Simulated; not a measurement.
SCF questions for HgF

HgF is taken in the coordinates of a database entry, unrelaxed (space group I4/mmm), 4 atoms in the cell. Forces or pressure are large there, so the entry is far from the computed equilibrium and may be faulty or of a sample under other conditions. Source: COD entry 9008977, which need not be the ambient phase.

```
Hg F
1.0
    -1.83000    1.83000    5.45000
     1.83000   -1.83000    5.45000
     1.83000    1.83000   -5.45000
Hg F
2 2
Direct
  0.11100 0.11100 0.00000
  0.88900 0.88900 0.00000
  0.32300 0.32300 0.00000
  0.67700 0.67700 0.00000
```

Numbers behind element symbols give the atom's place in this list.

The calculation used DFT, PBE, PAW, plane waves, scalar-relativistic (development build ahead of 0.2.0).

* Plane-wave cutoff: 420 eV
* k-point mesh: 7×7×9 (Γ-centred)
* Occupations: Fermi–Dirac smearing, 0.02 eV
* Spin: off

The starting density is a sum of atomic densities corrected by a trained network, so it is already close to self-consistency.

Gaps of semilocal functionals run low against measured ones.

The mesh has less symmetry than the lattice, which lowers the symmetry of the run.

Default run: converged in 7 iterations, with a gap of 1.50 eV on the k-mesh. The search for lower states is off, and runs that name a mixer don't switch to direct minimisation.

Task: What happens with misspelt key scf.maxiter?

Result: Input refused. YAML parse error: error: line 21 column 3: unknown field `maxiter`, expected one of max_iter, algorithm, n_extra_bands, self_checks, convergence, lower_state_search, omitted_lower_state_checks, lower_solution_reach, mixing, occupations, eigensolver, initial_density, exx [...]

Task: What happens with Broyden, β 3.0, history 8 (limit 70 iterations)?

Result: Input refused. invalid value for `scf.mixing.beta`: must be finite and in (0, 1]; got 3

Task: Change to Anderson, β 0.8, backtracking line search (limit 70 iterations). Does it converge, and to what?

Result: Converged in 6 iterations: the same free energy.

Task: Outcome with Fermi–Dirac width 0.01 eV, no switch to direct minimisation (limit 70 iterations)?

Result: Converged in 7 iterations: free energy unchanged, zero-width estimate unchanged.

Task: Change to direct minimisation (limit 150 iterations). Does it converge, and to what?

Result: Converged in 6 iterations: the same free energy.

Task: Rank these settings by the iterations they needed, fewest first.
A. default SCF settings
B. direct minimisation
C. Broyden, β 0.1, history 8, no preconditioner

Result: B (6), A (7), C (10).

Command:
```sh
dft run input.yaml --threads 2 --pin off --max-ram 5120MiB --backend cpu --events-out ev --progress --plain --runs-dir out
```

Machine: 2 threads of Arm Neoverse V2 (shared host).

Task: About how long does the default run take there, and how much memory does it need?

Result: 8.5 s, 0.53 GiB (7 iterations, 128 k-points after symmetry).
